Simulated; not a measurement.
**Debugging a calculation of CaIn**

Intended: CaIn, PBE, plane waves and PAW. The input:

```yaml
crystal:
  lattice:
    - [3.84336532, 0.0, 0.0]
    - [0.0, 3.84336532, 0.0]
    - [0.0, 0.0, 3.84336532]
  atoms:
    - { symbol: Ca, position: [0.0, 0.0, 0.0] }
    - { symbol: In, position: [0.5, 0.5, 0.5] }
basis:
  ecutwfc: 420
kpoints:
  mp_grid: { grid: [12, 12, 12] }
hamiltonian:
  xc: pbe
scf:
  occupations: { method: fixed }
output:
  forces: true
  stress: true
  eigenvalues: true
```

Output, shortened:

```text
Error: inconsistent input (scf.occupations.method, magnetization): a σ = 0 step fill (method: fixed, or a smearing width below the step floor) cannot realise an odd electron count (23) without a locked total moment — the per-k integer fill puts the same N_el/2 bands in each spin channel …
```

Problem. What is the cause?
A. Fixed occupations on a metal
B. A smearing wider than the gap allows
C. A total moment locked at a wrong value
D. A key that the program doesn't know
E. A Hubbard U on a species that isn't in the cell

Solution. A. Without a lock, fixed occupations put as many bands into one spin channel as into the other, which a net moment or an odd electron count rules out, and in a metal no fixed count holds at every k-point. The cure is a smearing.

Fix:

```diff
 scf:
-  occupations: { method: fixed }
+  occupations: { method: gaussian, width: 0.1 }
```

The mended run converges, with no gap, a pressure of 0.53 GPa.